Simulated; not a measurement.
Structure: a 4-atom cell of KNaCl2 (R-3m) from a materials database, at its r2SCAN minimum. It is trigonal, R-3m (No. 166); a = 4.187 Å, c = 20.833 Å in the conventional setting, 26.35 Å³ an atom. K is surrounded by 6 Cl at 3.09 Å; Na is surrounded by 6 Cl at 2.87 Å; Cl is surrounded by 3 Na at 2.87 Å and 3 K at 3.09 Å.

4 runs of the program on this cell differ in the functional (and in the settings that go with it). Levels are in eV from each run's valence top; v1 is the last filled band, c1 the first empty one.

Run A, mean stress 0.0 GPa (compression positive):
```
point     v2     v1    c1    c2
    Γ  -0.02   0.00  5.79  7.98
    T  -0.16  -0.16  7.09  7.19
   H₂  -0.35  -0.30  8.39  8.52
    L  -0.35  -0.22  7.67  8.70
```

Run B, mean stress +0.5 GPa (compression positive):
```
point     v2     v1     c1     c2
    Γ  -0.01   0.00   7.17   9.46
    T  -0.16  -0.16   8.54   8.58
   H₂  -0.38  -0.32  10.01  10.12
    L  -0.38  -0.23   9.29  10.19
```

Run C, mean stress +0.5 GPa (compression positive):
```
point     v2     v1    c1    c2
    Γ  -0.01   0.00  6.44  8.72
    T  -0.16  -0.16  7.79  7.84
   H₂  -0.37  -0.32  9.26  9.36
    L  -0.37  -0.23  8.54  9.44
```

Run D, mean stress -2.1 GPa (compression positive):
```
point     v2     v1    c1    c2
    Γ  -0.01   0.00  4.67  6.99
    T  -0.16  -0.16  6.05  6.07
   H₂  -0.37  -0.31  7.49  7.60
    L  -0.37  -0.22  6.78  7.67
```

Problem. Match the runs to LDA, r2SCAN, HSE06, PBE0.

Solution. A is r2SCAN, B is PBE0, C is HSE06, D is LDA. In order of the gap: LDA 4.67, r2SCAN 5.79, HSE06 6.44, PBE0 7.17 eV. The stress vanishes for r2SCAN, which relaxed the cell.

Calculated for a static, non-magnetic cell.

The stress of a hybrid is loosely converged in these runs.

Wall times with 4 atoms in the input: LDA single point, 3.4 s; PBE band structure, 4.4 s; PBE relaxation, 8.9 s; r2SCAN single point, 12 s; r2SCAN relaxation, 25 s; HSE06 single point, 10 min; PBE0 single point, 10 min. They ran on 2 threads of Arm Neoverse V2. Launch command: `dft run input.yaml --threads 2 --pin off --max-ram 2211MiB --backend cpu --events-out ev --progress --plain --runs-dir out`. The times give a sense of scale, and aren't a controlled comparison. The hosts were shared, so the times are rough. The program was a development build.
